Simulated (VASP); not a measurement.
# Si (P6/mmm) in VASP: further runs, part 2 of 6

VASP 6.6.1. Earlier steps stand in the parts before.

### Step 9. Equation of state, PBE, 15.11 Å³/atom

Contents of INCAR:

```
SYSTEM = Si
PREC = Accurate ; ENCUT = 340
EDIFF = 1E-6 ; ISMEAR = 0
SIGMA = 0.05 ; LREAL = .False.
LASPH = .True. ; NELM = 100
ALGO = Normal ; ISIF = 2
LWAVE = .False. ; LCHARG = .False.
GGA = PE ; ADDGRID = .False.
```

Contents of KPOINTS:

```
regular mesh
0
Gamma
  3 3 2
  0 0 0
```

Contents of POSCAR:

```
Si
1.0
    2.6464904709      0.0000000000      0.0000000000
   -1.3232452355      2.2919279786      0.0000000000
    0.0000000000      0.0000000000      2.4907753286
Si
1
Direct
    0.0000000000      0.0000000000      0.0000000000
```

Potentials or basis: VASP PAW PBE potentials, release 64 (Si).

Run with:

```sh
cat potpaw_PBE.64/Si/POTCAR > POTCAR
mpirun -np 1 vasp_std > vasp.out
```

It took 5.7 s on 1 thread of Intel Xeon Platinum 8488C (Sapphire Rapids), shared host; peak memory 0.1 GiB.

These settings aren't checked as converged: the numbers below hold their error.

Results:

```
Free energy            : -5.4661 eV
Pressure               : -8.4 GPa
Band gap on the k mesh : none (metal or under the smearing width)
```

Caveat: the k mesh is coarse (spacing up to 1.26 Å⁻¹), so the values aren't converged.

### Step 10. Equation of state, PBE, 14.23 Å³/atom

INCAR, as its differences from that of step 9:

```diff
@@ -1,3 +1,3 @@
 SYSTEM = Si
-PREC = Accurate ; ENCUT = 340
+PREC = Accurate ; ENCUT = 220
 EDIFF = 1E-6 ; ISMEAR = 0
```

Contents of KPOINTS:

```
regular mesh
0
Gamma
  4 4 3
  0 0 0
```

Contents of POSCAR:

```
Si
1.0
    2.5940708756      0.0000000000      0.0000000000
   -1.2970354378      2.2465312775      0.0000000000
    0.0000000000      0.0000000000      2.4414400160
Si
1
Direct
    0.0000000000      0.0000000000      0.0000000000
```

Run with:

```sh
cat potpaw_PBE.64/Si/POTCAR > POTCAR
mpirun -np 1 vasp_std > vasp.out
```

Run time: 5.4 s. Hardware: 1 thread of Intel Xeon Platinum 8488C (Sapphire Rapids), shared host; peak memory 0.1 GiB.

The run converged, but a check on its numbers failed (symmetry, net force, bounds or a known fault of this set-up), so they aren't taken as properties of the crystal.

Caveat: the k mesh is coarse (spacing up to 0.86 Å⁻¹), so the values aren't converged; the cutoff lies under the usual one of these potentials, so the numbers hold a large basis-set error.

### Step 11. Equation of state, PBE, 15.11 Å³/atom

INCAR is that of step 10.

KPOINTS is that of step 10.

Contents of POSCAR:

```
Si
1.0
    2.6464904709      0.0000000000      0.0000000000
   -1.3232452355      2.2919279786      0.0000000000
    0.0000000000      0.0000000000      2.4907753286
Si
1
Direct
    0.0000000000      0.0000000000      0.0000000000
```

Run with:

```sh
cat potpaw_PBE.64/Si/POTCAR > POTCAR
mpirun -np 1 vasp_std > vasp.out
```

Wall time 5.1 s (1 thread of Intel Xeon Platinum 8488C (Sapphire Rapids), shared host); peak memory 0.1 GiB.

The run converged, but a check on its numbers failed (symmetry, net force, bounds or a known fault of this set-up), so they aren't taken as properties of the crystal.

Caveat: the k mesh is coarse (spacing up to 0.84 Å⁻¹), so the values aren't converged; the cutoff lies under the usual one of these potentials, so the numbers hold a large basis-set error.

### Step 12. Equation of state, PBE, 14.23 Å³/atom

INCAR, as its differences from that of step 11:

```diff
@@ -1,3 +1,3 @@
 SYSTEM = Si
-PREC = Accurate ; ENCUT = 220
+PREC = Accurate ; ENCUT = 460
 EDIFF = 1E-6 ; ISMEAR = 0
```

Contents of KPOINTS:

```
regular mesh
0
Gamma
  3 3 2
  0 0 0
```

Contents of POSCAR:

```
Si
1.0
    2.5940708756      0.0000000000      0.0000000000
   -1.2970354378      2.2465312775      0.0000000000
    0.0000000000      0.0000000000      2.4414400160
Si
1
Direct
    0.0000000000      0.0000000000      0.0000000000
```

Potentials or basis: VASP PAW PBE potentials, release 64 (Si).

Run with:

```sh
cat potpaw_PBE.64/Si/POTCAR > POTCAR
mpirun -np 1 vasp_std > vasp.out
```

Run time: 5.7 s. Hardware: 1 thread of Intel Xeon Platinum 8488C (Sapphire Rapids), shared host; peak memory 0.1 GiB.

These settings aren't checked as converged: the numbers below hold their error.

Results:

```yaml
Free_energy: -5.4934 eV
Pressure: -0.6 GPa
Band_gap_on_the_k_mesh: none (metal or under the smearing width)
```

Caveat: the k mesh is coarse (spacing up to 1.29 Å⁻¹), so the values aren't converged.

### Step 13. Equation of state, PBE, 15.11 Å³/atom

INCAR is that of step 12.

KPOINTS is that of step 12.

Contents of POSCAR:

```
Si
1.0
    2.6464904709      0.0000000000      0.0000000000
   -1.3232452355      2.2919279786      0.0000000000
    0.0000000000      0.0000000000      2.4907753286
Si
1
Direct
    0.0000000000      0.0000000000      0.0000000000
```

Run with:

```sh
cat potpaw_PBE.64/Si/POTCAR > POTCAR
mpirun -np 1 vasp_std > vasp.out
```

It took 5.7 s on 1 thread of Intel Xeon Platinum 8488C (Sapphire Rapids), shared host; peak memory 0.11 GiB.

These settings aren't checked as converged: the numbers below hold their error.

What came out:

```yaml
Free_energy: -5.4678 eV
Pressure: -8.3 GPa
Band_gap_on_the_k_mesh: none (metal or under the smearing width)
```

Caveat: the k mesh is coarse (spacing up to 1.26 Å⁻¹), so the values aren't converged.

### Step 14. Equation of state, PBE, 14.23 Å³/atom

INCAR, as its differences from that of step 13:

```diff
@@ -1,3 +1,3 @@
 SYSTEM = Si
-PREC = Accurate ; ENCUT = 460
+PREC = Accurate ; ENCUT = 520
 EDIFF = 1E-6 ; ISMEAR = 0
```

KPOINTS is that of step 13.

Contents of POSCAR:

```
Si
1.0
    2.5940708756      0.0000000000      0.0000000000
   -1.2970354378      2.2465312775      0.0000000000
    0.0000000000      0.0000000000      2.4414400160
Si
1
Direct
    0.0000000000      0.0000000000      0.0000000000
```

Run with:

```sh
cat potpaw_PBE.64/Si/POTCAR > POTCAR
mpirun -np 1 vasp_std > vasp.out
```

Wall time 5.3 s (1 thread of Intel Xeon Platinum 8488C (Sapphire Rapids), shared host); peak memory 0.11 GiB.

The run converged, but some of its settings lie outside the range that counts as converged, so its numbers aren't taken as properties of the crystal.

What came out:

| Item | Value |
| --- | --- |
| Free energy | -5.4935 eV |
| Pressure | -0.6 GPa |
| Band gap on the k mesh | none (metal or under the smearing width) |

Caveat: the k mesh is coarse (spacing up to 1.29 Å⁻¹), so the values aren't converged.

### Step 15. Equation of state, PBE, 15.11 Å³/atom

INCAR is that of step 14.

KPOINTS is that of step 14.

Contents of POSCAR:

```
Si
1.0
    2.6464904709      0.0000000000      0.0000000000
   -1.3232452355      2.2919279786      0.0000000000
    0.0000000000      0.0000000000      2.4907753286
Si
1
Direct
    0.0000000000      0.0000000000      0.0000000000
```

Potentials or basis: VASP PAW PBE potentials, release 64 (Si).

Run with:

```sh
cat potpaw_PBE.64/Si/POTCAR > POTCAR
mpirun -np 1 vasp_std > vasp.out
```

Run time: 5.4 s. Hardware: 1 thread of Intel Xeon Platinum 8488C (Sapphire Rapids), shared host; peak memory 0.11 GiB.

The run converged, but some of its settings lie outside the range that counts as converged, so its numbers aren't taken as properties of the crystal.

Results:

```
Free energy            : -5.4677 eV
Pressure               : -8.4 GPa
Band gap on the k mesh : none (metal or under the smearing width)
```

Caveat: the k mesh is coarse (spacing up to 1.26 Å⁻¹), so the values aren't converged.

### Step 16. Equation of state, PBE, 14.23 Å³/atom

INCAR, as its differences from that of step 15:

```diff
@@ -1,3 +1,3 @@
 SYSTEM = Si
-PREC = Accurate ; ENCUT = 520
+PREC = Accurate ; ENCUT = 280
 EDIFF = 1E-6 ; ISMEAR = 0
```

Contents of KPOINTS:

```
regular mesh
0
Gamma
  4 4 3
  0 0 0
```

Contents of POSCAR:

```
Si
1.0
    2.5940708756      0.0000000000      0.0000000000
   -1.2970354378      2.2465312775      0.0000000000
    0.0000000000      0.0000000000      2.4414400160
Si
1
Direct
    0.0000000000      0.0000000000      0.0000000000
```

Run with:

```sh
cat potpaw_PBE.64/Si/POTCAR > POTCAR
mpirun -np 1 vasp_std > vasp.out
```

It took 3.8 s on 1 thread of Intel Xeon Platinum 8488C (Sapphire Rapids), shared host; peak memory 0.1 GiB.

The run converged, but some of its settings lie outside the range that counts as converged, so its numbers aren't taken as properties of the crystal.

Results:

- Free energy: -4.8590 eV
- Band gap on the k mesh: none (metal or under the smearing width)

Caveat: the k mesh is coarse (spacing up to 0.86 Å⁻¹), so the values aren't converged; the cutoff is under 1.25 times the usual one of these potentials, so pressure, stress and relaxed cells hold a basis-set (Pulay) error.

### Step 17. Equation of state, PBE, 15.11 Å³/atom

INCAR is that of step 16.

KPOINTS is that of step 16.

Contents of POSCAR:

```
Si
1.0
    2.6464904709      0.0000000000      0.0000000000
   -1.3232452355      2.2919279786      0.0000000000
    0.0000000000      0.0000000000      2.4907753286
Si
1
Direct
    0.0000000000      0.0000000000      0.0000000000
```

Run with:

```sh
cat potpaw_PBE.64/Si/POTCAR > POTCAR
mpirun -np 1 vasp_std > vasp.out
```

It took 3.7 s on 1 thread of Intel Xeon Platinum 8488C (Sapphire Rapids), shared host; peak memory 0.1 GiB.

These settings aren't checked as converged: the numbers below hold their error.

What came out:

- Free energy: -4.8817 eV
- Band gap on the k mesh: none (metal or under the smearing width)

Caveat: the k mesh is coarse (spacing up to 0.84 Å⁻¹), so the values aren't converged; the cutoff is under 1.25 times the usual one of these potentials, so pressure, stress and relaxed cells hold a basis-set (Pulay) error.

### Step 18. Equation of state, PBE, 14.23 Å³/atom

INCAR, as its differences from that of step 17:

```diff
@@ -1,3 +1,3 @@
 SYSTEM = Si
-PREC = Accurate ; ENCUT = 280
+PREC = Accurate ; ENCUT = 650
 EDIFF = 1E-6 ; ISMEAR = 0
```

Contents of KPOINTS:

```
regular mesh
0
Gamma
  3 3 2
  0 0 0
```

Contents of POSCAR:

```
Si
1.0
    2.5940708756      0.0000000000      0.0000000000
   -1.2970354378      2.2465312775      0.0000000000
    0.0000000000      0.0000000000      2.4414400160
Si
1
Direct
    0.0000000000      0.0000000000      0.0000000000
```

Potentials or basis: VASP PAW PBE potentials, release 64 (Si).

Run with:

```sh
cat potpaw_PBE.64/Si/POTCAR > POTCAR
mpirun -np 1 vasp_std > vasp.out
```

Wall time 4.6 s (1 thread of Intel Xeon Platinum 8488C (Sapphire Rapids), shared host); peak memory 0.12 GiB.

These settings aren't checked as converged: the numbers below hold their error.

Results:

| Quantity | Value |
| --- | --- |
| Free energy | -5.4936 eV |
| Pressure | -0.6 GPa |
| Band gap on the k mesh | none (metal or under the smearing width) |

Caveat: the k mesh is coarse (spacing up to 1.29 Å⁻¹), so the values aren't converged.

### Step 19. Equation of state, PBE, 15.11 Å³/atom

INCAR is that of step 18.

KPOINTS is that of step 18.

Contents of POSCAR:

```
Si
1.0
    2.6464904709      0.0000000000      0.0000000000
   -1.3232452355      2.2919279786      0.0000000000
    0.0000000000      0.0000000000      2.4907753286
Si
1
Direct
    0.0000000000      0.0000000000      0.0000000000
```

Run with:

```sh
cat potpaw_PBE.64/Si/POTCAR > POTCAR
mpirun -np 1 vasp_std > vasp.out
```

It took 4.9 s on 1 thread of Intel Xeon Platinum 8488C (Sapphire Rapids), shared host; peak memory 0.12 GiB.

These settings aren't checked as converged: the numbers below hold their error.

Results:

* Free energy: -5.4678 eV
* Pressure: -8.3 GPa
* Band gap on the k mesh: none (metal or under the smearing width)

Caveat: the k mesh is coarse (spacing up to 1.26 Å⁻¹), so the values aren't converged.

### Step 20. Equation of state, PBE, 14.23 Å³/atom

INCAR, as its differences from that of step 19:

```diff
@@ -1,3 +1,3 @@
 SYSTEM = Si
-PREC = Accurate ; ENCUT = 650
+PREC = Accurate ; ENCUT = 340
 EDIFF = 1E-6 ; ISMEAR = 0
```

Contents of KPOINTS:

```
regular mesh
0
Gamma
  4 4 3
  0 0 0
```

Contents of POSCAR:

```
Si
1.0
    2.5940708756      0.0000000000      0.0000000000
   -1.2970354378      2.2465312775      0.0000000000
    0.0000000000      0.0000000000      2.4414400160
Si
1
Direct
    0.0000000000      0.0000000000      0.0000000000
```

Run with:

```sh
cat potpaw_PBE.64/Si/POTCAR > POTCAR
mpirun -np 1 vasp_std > vasp.out
```

Wall time 3.8 s (1 thread of Intel Xeon Platinum 8488C (Sapphire Rapids), shared host); peak memory 0.1 GiB.

These settings aren't checked as converged: the numbers below hold their error.

What came out:

```
Free energy            : -4.8667 eV
Pressure               : 8.2 GPa
Band gap on the k mesh : none (metal or under the smearing width)
```

Caveat: the k mesh is coarse (spacing up to 0.86 Å⁻¹), so the values aren't converged.

### Step 21. Equation of state, PBE, 15.11 Å³/atom

INCAR is that of step 20.

KPOINTS is that of step 20.

Contents of POSCAR:

```
Si
1.0
    2.6464904709      0.0000000000      0.0000000000
   -1.3232452355      2.2919279786      0.0000000000
    0.0000000000      0.0000000000      2.4907753286
Si
1
Direct
    0.0000000000      0.0000000000      0.0000000000
```

Potentials or basis: VASP PAW PBE potentials, release 64 (Si).

Run with:

```sh
cat potpaw_PBE.64/Si/POTCAR > POTCAR
mpirun -np 1 vasp_std > vasp.out
```

It took 4 s on 1 thread of Intel Xeon Platinum 8488C (Sapphire Rapids), shared host; peak memory 0.1 GiB.

These settings aren't checked as converged: the numbers below hold their error.

Results:

```yaml
Free_energy: -4.8893 eV
Pressure: 0.1 GPa
Band_gap_on_the_k_mesh: none (metal or under the smearing width)
```

Caveat: the k mesh is coarse (spacing up to 0.84 Å⁻¹), so the values aren't converged.

### Step 22. Equation of state, PBE, 14.23 Å³/atom

INCAR, as its differences from that of step 21:

```diff
@@ -1,3 +1,3 @@
 SYSTEM = Si
-PREC = Accurate ; ENCUT = 340
+PREC = Accurate ; ENCUT = 220
 EDIFF = 1E-6 ; ISMEAR = 0
```

Contents of KPOINTS:

```
regular mesh
0
Gamma
  5 5 4
  0 0 0
```

Contents of POSCAR:

```
Si
1.0
    2.5940708756      0.0000000000      0.0000000000
   -1.2970354378      2.2465312775      0.0000000000
    0.0000000000      0.0000000000      2.4414400160
Si
1
Direct
    0.0000000000      0.0000000000      0.0000000000
```

Run with:

```sh
cat potpaw_PBE.64/Si/POTCAR > POTCAR
mpirun -np 1 vasp_std > vasp.out
```

Run time: 3.9 s. Hardware: 1 thread of Intel Xeon Platinum 8488C (Sapphire Rapids), shared host; peak memory 0.1 GiB.

The run converged, but a check on its numbers failed (symmetry, net force, bounds or a known fault of this set-up), so they aren't taken as properties of the crystal.

Caveat: the k mesh is coarse (spacing up to 0.64 Å⁻¹), so the values aren't converged; the cutoff lies under the usual one of these potentials, so the numbers hold a large basis-set error.

### Step 23. Equation of state, PBE, 15.11 Å³/atom

INCAR is that of step 22.

KPOINTS is that of step 22.

Contents of POSCAR:

```
Si
1.0
    2.6464904709      0.0000000000      0.0000000000
   -1.3232452355      2.2919279786      0.0000000000
    0.0000000000      0.0000000000      2.4907753286
Si
1
Direct
    0.0000000000      0.0000000000      0.0000000000
```

Run with:

```sh
cat potpaw_PBE.64/Si/POTCAR > POTCAR
mpirun -np 1 vasp_std > vasp.out
```

It took 3.8 s on 1 thread of Intel Xeon Platinum 8488C (Sapphire Rapids), shared host; peak memory 0.1 GiB.

The run converged, but a check on its numbers failed (symmetry, net force, bounds or a known fault of this set-up), so they aren't taken as properties of the crystal.

Caveat: the k mesh is coarse (spacing up to 0.63 Å⁻¹), so the values aren't converged; the cutoff lies under the usual one of these potentials, so the numbers hold a large basis-set error.

### Step 24. Equation of state, PBE, 14.23 Å³/atom

INCAR, as its differences from that of step 23:

```diff
@@ -1,3 +1,3 @@
 SYSTEM = Si
-PREC = Accurate ; ENCUT = 220
+PREC = Accurate ; ENCUT = 280
 EDIFF = 1E-6 ; ISMEAR = 0
```

KPOINTS is that of step 23.

Contents of POSCAR:

```
Si
1.0
    2.5940708756      0.0000000000      0.0000000000
   -1.2970354378      2.2465312775      0.0000000000
    0.0000000000      0.0000000000      2.4414400160
Si
1
Direct
    0.0000000000      0.0000000000      0.0000000000
```

Potentials or basis: VASP PAW PBE potentials, release 64 (Si).

Run with:

```sh
cat potpaw_PBE.64/Si/POTCAR > POTCAR
mpirun -np 1 vasp_std > vasp.out
```

It took 4.5 s on 1 thread of Intel Xeon Platinum 8488C (Sapphire Rapids), shared host; peak memory 0.1 GiB.

The run converged, but some of its settings lie outside the range that counts as converged, so its numbers aren't taken as properties of the crystal.

What came out:

```yaml
Free_energy: -4.7768 eV
Band_gap_on_the_k_mesh: none (metal or under the smearing width)
```

Caveat: the k mesh is coarse (spacing up to 0.64 Å⁻¹), so the values aren't converged; the cutoff is under 1.25 times the usual one of these potentials, so pressure, stress and relaxed cells hold a basis-set (Pulay) error.

### Step 25. Equation of state, PBE, 15.11 Å³/atom

INCAR is that of step 24.

KPOINTS is that of step 24.

Contents of POSCAR:

```
Si
1.0
    2.6464904709      0.0000000000      0.0000000000
   -1.3232452355      2.2919279786      0.0000000000
    0.0000000000      0.0000000000      2.4907753286
Si
1
Direct
    0.0000000000      0.0000000000      0.0000000000
```

Run with:

```sh
cat potpaw_PBE.64/Si/POTCAR > POTCAR
mpirun -np 1 vasp_std > vasp.out
```

Wall time 4.5 s (1 thread of Intel Xeon Platinum 8488C (Sapphire Rapids), shared host); peak memory 0.1 GiB.

The run converged, but some of its settings lie outside the range that counts as converged, so its numbers aren't taken as properties of the crystal.

What came out:

| Item | Value |
| --- | --- |
| Free energy | -4.8247 eV |
| Band gap on the k mesh | none (metal or under the smearing width) |

Caveat: the k mesh is coarse (spacing up to 0.63 Å⁻¹), so the values aren't converged; the cutoff is under 1.25 times the usual one of these potentials, so pressure, stress and relaxed cells hold a basis-set (Pulay) error.

### Step 26. Equation of state, PBE, 14.23 Å³/atom

INCAR, as its differences from that of step 25:

```diff
@@ -1,3 +1,3 @@
 SYSTEM = Si
-PREC = Accurate ; ENCUT = 280
+PREC = Accurate ; ENCUT = 460
 EDIFF = 1E-6 ; ISMEAR = 0
```

Contents of KPOINTS:

```
regular mesh
0
Gamma
  4 4 3
  0 0 0
```

Contents of POSCAR:

```
Si
1.0
    2.5940708756      0.0000000000      0.0000000000
   -1.2970354378      2.2465312775      0.0000000000
    0.0000000000      0.0000000000      2.4414400160
Si
1
Direct
    0.0000000000      0.0000000000      0.0000000000
```

Run with:

```sh
cat potpaw_PBE.64/Si/POTCAR > POTCAR
mpirun -np 1 vasp_std > vasp.out
```

Wall time 4.1 s (1 thread of Intel Xeon Platinum 8488C (Sapphire Rapids), shared host); peak memory 0.11 GiB.

The run converged, but some of its settings lie outside the range that counts as converged, so its numbers aren't taken as properties of the crystal.

What came out:

| Quantity | Value |
| --- | --- |
| Free energy | -4.8692 eV |
| Pressure | 8.3 GPa |
| Band gap on the k mesh | none (metal or under the smearing width) |

Caveat: the k mesh is coarse (spacing up to 0.86 Å⁻¹), so the values aren't converged.

### Step 27. Equation of state, PBE, 15.11 Å³/atom

INCAR is that of step 26.

KPOINTS is that of step 26.

Contents of POSCAR:

```
Si
1.0
    2.6464904709      0.0000000000      0.0000000000
   -1.3232452355      2.2919279786      0.0000000000
    0.0000000000      0.0000000000      2.4907753286
Si
1
Direct
    0.0000000000      0.0000000000      0.0000000000
```

Potentials or basis: VASP PAW PBE potentials, release 64 (Si).

Run with:

```sh
cat potpaw_PBE.64/Si/POTCAR > POTCAR
mpirun -np 1 vasp_std > vasp.out
```

It took 4.1 s on 1 thread of Intel Xeon Platinum 8488C (Sapphire Rapids), shared host; peak memory 0.11 GiB.

These settings aren't checked as converged: the numbers below hold their error.

Results:

| Quantity | Value |
| --- | --- |
| Free energy | -4.8913 eV |
| Pressure | 0.2 GPa |
| Band gap on the k mesh | none (metal or under the smearing width) |

Caveat: the k mesh is coarse (spacing up to 0.84 Å⁻¹), so the values aren't converged.

### Step 28. Equation of state, PBE, 14.23 Å³/atom

INCAR, as its differences from that of step 27:

```diff
@@ -1,3 +1,3 @@
 SYSTEM = Si
-PREC = Accurate ; ENCUT = 460
+PREC = Accurate ; ENCUT = 520
 EDIFF = 1E-6 ; ISMEAR = 0
```

KPOINTS is that of step 27.

Contents of POSCAR:

```
Si
1.0
    2.5940708756      0.0000000000      0.0000000000
   -1.2970354378      2.2465312775      0.0000000000
    0.0000000000      0.0000000000      2.4414400160
Si
1
Direct
    0.0000000000      0.0000000000      0.0000000000
```

Run with:

```sh
cat potpaw_PBE.64/Si/POTCAR > POTCAR
mpirun -np 1 vasp_std > vasp.out
```

Wall time 4.4 s (1 thread of Intel Xeon Platinum 8488C (Sapphire Rapids), shared host); peak memory 0.11 GiB.

These settings aren't checked as converged: the numbers below hold their error.

What came out:

```
Free energy            : -4.8693 eV
Pressure               : 8.3 GPa
Band gap on the k mesh : none (metal or under the smearing width)
```

Caveat: the k mesh is coarse (spacing up to 0.86 Å⁻¹), so the values aren't converged.

### Step 29. Equation of state, PBE, 15.11 Å³/atom

INCAR is that of step 28.

KPOINTS is that of step 28.

Contents of POSCAR:

```
Si
1.0
    2.6464904709      0.0000000000      0.0000000000
   -1.3232452355      2.2919279786      0.0000000000
    0.0000000000      0.0000000000      2.4907753286
Si
1
Direct
    0.0000000000      0.0000000000      0.0000000000
```

Run with:

```sh
cat potpaw_PBE.64/Si/POTCAR > POTCAR
mpirun -np 1 vasp_std > vasp.out
```

Run time: 4.9 s. Hardware: 1 thread of Intel Xeon Platinum 8488C (Sapphire Rapids), shared host; peak memory 0.11 GiB.

The run converged, but some of its settings lie outside the range that counts as converged, so its numbers aren't taken as properties of the crystal.

Results:

- Free energy: -4.8913 eV
- Pressure: 0.2 GPa
- Band gap on the k mesh: none (metal or under the smearing width)

Caveat: the k mesh is coarse (spacing up to 0.84 Å⁻¹), so the values aren't converged.

(Continued in part 3 of 6.)
